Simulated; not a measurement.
Crystal: EuCd2Sb2.

```xyz
5
Lattice="4.7439 0.0000 0.0000 -2.3720 4.1084 0.0000 0.0000 0.0000 7.7045" Properties=species:S:1:pos:R:3 pbc="T T T"
Eu    0.0000    0.0000    0.0000
Sb    0.0000    2.7389    1.8921
Sb    2.3720    1.3695    5.8124
Cd    0.0000    2.7389    4.8900
Cd    2.3720    1.3695    2.8145
```

The cell is a database's computed one.

- Program: an electronic-structure code
- Task: relaxation of cell and atoms
- Functional: RPBE
- Potentials or basis: built-in PAW
- Cutoff: 420 eV (not typed: the program's choice for these potentials)
- k mesh: 7 × 7 × 4
- Occupations: fermi-dirac, width 0.05 eV
- Spin: collinear spin, ferromagnetic start
- Starting moments: [7.0, 0.0, 0.0, 0.0, 0.0] μB

At the start: volume 30.03 Å³/atom.

Q: Where does the relaxation end?

A: It ends after 5 steps and the volume is 31.80 Å³/atom (+5.9 %); space group P-3m1 (No. 164, to 0.05 Å); moment 6.96 μB per cell.

The path:
| step | energy change (eV) | largest force (eV/Å) | volume (Å³) |
| --- | --- | --- | --- |
| 1 | 0.0000 | 0.1707 | 150.16 |
| 2 | -0.0571 | 0.1529 | 160.70 |
| 3 | -0.0651 | 0.0160 | 159.44 |
| 4 | -0.0655 | 0.0055 | 159.00 |
| 5 | -0.0682 | 0.0054 | 159.00 |

Final structure:
```
Eu Sb Cd
1.0
     4.85452    0.00000    0.00000
    -2.42726    4.20414    0.00000
     0.00000    0.00000    7.79043
Eu Sb Cd
1 2 2
Direct
  0.00000 0.00000 0.00000
  0.33333 0.66667 0.24458
  0.66667 0.33333 0.75542
  0.33333 0.66667 0.63583
  0.66667 0.33333 0.36417
```

Caveat: the plane-wave basis is chosen anew once the cell has moved, so the energies of steps on either side of that aren't comparable; a cell with one magnetic atom can't hold antiferromagnetic order, which such compounds often take; without U or exact exchange the f levels are misplaced, which can close gaps and shift moments and volumes; the PAW data sets come from PBE, with cores solved anew for the run's functional, which leaves a small shift of forces and pressure.

The RPBE cell relaxation behind this (5 atoms in its input) took 46 s (wall time) on 2 threads of Intel Xeon 6975P-C (Granite Rapids), with a peak memory of 0.77 GiB. Launch command: `dft run input.yaml --threads 2 --pin off --max-ram 5632MiB --backend cpu --events-out ev --progress --plain --runs-dir out`. The host was shared, so the time is rough. The program was a development build.
